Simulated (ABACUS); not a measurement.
**SnS under changes of volume**

One of the cells (24.389 Å³/atom); the others are scaled copies at fixed shape and fractional positions:

```xyz
2
Lattice="0.0000 2.9000 2.9000 2.9000 0.0000 2.9000 2.9000 2.9000 0.0000" Properties=species:S:1:pos:R:3 pbc="T T T"
Sn    2.9000    2.9000    2.9000
S     0.0000    0.0000    0.0000
```

Measurements of this composition are mostly on another form, of space group No. 62.

```yaml
Program: ABACUS 3.10.1
Functional: PBE
Potentials_or_basis: PseudoDojo NC SR 0.4.1 PBE standard
Cutoff: 1361 eV
Density_cutoff: 5442 eV
Basis: DZP LCAO (the cutoffs set its grid)
k_mesh: 8 × 8 × 8
Occupations: fermi-dirac, width 0.05 eV
Spin: no spin polarisation
```

```tsv
volume (Å³/atom)	energy over the lowest point (meV/atom)	pressure (GPa)	gap on the mesh (eV)
22.926	?	?	?
23.413	29.33	5.1	0.59
23.901	16.18	3.6	0.49
24.389	7.15	2.3	0.40
24.877	1.93	1.2	0.32
25.365	0.00	0.1	0.24
25.852	1.11	-0.8	0.16
```

Question: What does the run at 22.926 Å³/atom give?

Answer: Energy over the lowest point 47.09 meV/atom; pressure 6.6 GPa; gap on the mesh 0.65 eV.

Worked out: A Birch-Murnaghan fit of order 3 (a polynomial in V^(-2/3)) to the other rows has its minimum at 25.42 Å³/atom with B0 = V·E''(V) = 51 GPa and B' = 4.6. It gives 47.11 meV/atom at 22.926 Å³/atom, against the run's 47.09, and -dE/dV = 6.7 GPa, against 6.6. A straight line through the other rows of the gap, of slope -4.3 eV per unit of ln V, extrapolates to 0.67 eV, against the run's 0.65.

Energies are extrapolated to zero smearing.

Caveats: the atomic orbitals were generated for these runs and aren't a published set; spin-orbit coupling is left out, which moves the levels of the heavy elements; the basis of atomic orbitals isn't converged, which shifts pressures, moduli and gaps.

A mesh can miss the band edges.

Timing: 7 timed runs behind this (PBE equation of state; inputs of 2 atoms) took 4 to 5.4 s of wall time each (median 4.2 s), on 4 MPI ranks of AMD EPYC 7B13 (Zen 3). Launch command: `OMP_NUM_THREADS=1 mpirun -np 4 abacus > log`. The hosts were shared with other jobs.
